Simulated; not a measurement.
# LiIn: frozen-core PAW against all-electron methods

```
Li In
1.0
     0.00000    3.39300    3.39300
     3.39300    0.00000    3.39300
     3.39300    3.39300    0.00000
Li In
2 2
Direct
  0.00000 0.00000 0.00000
  0.25000 0.25000 0.25000
  0.50000 0.50000 0.50000
  0.75000 0.75000 0.75000
```

Atom numbers follow the list: Li1, Li2, In3, In4.

The cell is COD entry 1539527, as deposited and not checked against the literature; nothing was relaxed. It is an old determination, and later ones may differ.

No spin–orbit coupling, which matters for the heavy atoms here.

Levels of theory: DFT, PBE, PAW with the program's default frozen-core files, scalar-relativistic; DFT, PBE, all-electron LAPW, scalar-relativistic.

For PAW: a Γ-centred 9×9×9 k mesh, Fermi–Dirac smearing of 0.03 eV, cutoff 420 eV, no spin polarisation. LAPW targets a basis error of 1 meV/atom. The runs share mesh, smearing and spin set-up. Plane-wave (PAW) pressures include the program's estimate of the Pulay term.

Stress and pressure are positive in compression.

Levels count from the Fermi level.

PAW results:

```csv
quantity,PAW
pressure (GPa),1.83
highest filled level at Γ (eV),-9.327
lowest empty level at Γ (eV),0.603
highest filled level at K (eV),-2.400
lowest empty level at K (eV),0.051
highest filled level at X (eV),-0.087
```

(1) What does LAPW (all electrons) give for the same quantities?

Results:

(1) 
```csv
quantity,LAPW
pressure (GPa),1.84
highest filled level at Γ (eV),-9.327
lowest empty level at Γ (eV),0.603
highest filled level at K (eV),-2.400
lowest empty level at K (eV),0.051
highest filled level at X (eV),-0.087
```

Cost: of two timed runs behind this (inputs of 4 atoms), the shorter needed 36 s of wall time and the longer 37 s, on one thread (processor not recorded). Launch command: `dft run input.yaml --threads 1 --pin off --max-ram 3072MiB --backend cpu --events-out ev --progress --plain --runs-dir out`. The program was a development build.
